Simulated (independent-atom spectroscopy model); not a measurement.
KNaS: neutron scattering length density

Material: KNaS, density 2.097 g/cm³ (from a DFT-relaxed cell). Calculated from tabulated bound coherent scattering lengths (real part) and cross sections, with absorption scaled as 1/v; nuclear scattering only.

Wavelength 1.798 Å.

```
Scattering length density                                : 1.36 × 10⁻⁶ Å⁻²
Critical q                                               : 0.00827 Å⁻¹
Absorption coefficient                                   : 0.0424 cm⁻¹
Incoherent coefficient                                   : 0.0254 cm⁻¹
N × coherent cross section (no crystal structure)        : 0.0586 cm⁻¹
1/e length, absorption and incoherent                    : 147 mm
X-ray scattering length density at Cu Kα (rₑNΣf₁, Henke) : 17.7 × 10⁻⁶ Å⁻²
```
